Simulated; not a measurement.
## TiOs: moving Os off its site

TiOs, Pm-3m, a = 3.080 Å (as given, not relaxed at this level: -4.6 GPa). The structure is a COD entry; whether it is the stable form wasn't checked. The program: PBEsol, PAW, 420 eV, Γ-centred 16×16×16 mesh on 2 atoms, Gaussian smearing 0.15 eV; no spin polarisation.

```yaml
crystal:
  lattice:
    - [3.08000, 0.00000, 0.00000]
    - [0.00000, 3.08000, 0.00000]
    - [0.00000, 0.00000, 3.08000]
  atoms:
    - { symbol: Ti, position: [0.50000, 0.50000, 0.50000] }
    - { symbol: Os, position: [0.00000, 0.00000, 0.00000] }
```

Atom 2 (Os) moves by x along the unit vector (0.707, -0.707, 0.000), with its periodic images; all else is held. y is the free energy of the cell over the start, F the force along the path summed over the moved atoms. Symmetry makes y even in x.

| x (Å) | y (meV) | F (eV/Å) |
| --- | --- | --- |
| -0.200 | ? | ? |
| -0.100 | 35.5 | 0.72 |
| 0.000 | 0.0 | 0.00 |
| 0.050 | 8.8 | -0.35 |
| 0.150 | 80.7 | -1.09 |
| 0.175 | 110.5 | -1.29 |

Problem. Fit y = c2 x² + c4 x⁴ to the energies of the other rows, give the force constant, and predict energy and force of the missing row.

Solution. Least squares on the rows shown. y = 3523 x² + 2792 x⁴. The force constant is 2 c2 = 7.05 eV/Å², for the cell as given, at -4.6 GPa (for all images moving together, not for a lone atom). With two atoms in a cubic cell this is the optical mode at Γ (in a metal it hangs on mesh and smearing): ω = 521.5 √(2 c2/μ) = 224 cm⁻¹ for μ = 38.24 u. The force −dy/dx at the missing row is 1.50 eV/Å (computed 1.49). At x = -0.200 the fit asked for gives 145.4 meV. The run gave 145.2 meV, so the fit is 0.2 meV too high, a small miss on the scale of the series.

Spin–orbit coupling is left out, which can shift energies with elements as heavy as these.

Time and hardware: 6 of the runs behind this (PBEsol single point; inputs of 2 atoms) took 6.1 to 10 s of wall time each (median 9.8 s), on one thread of Arm Neoverse V1 (where recorded). Some hosts were shared, so the times are rough. The program was a development build.
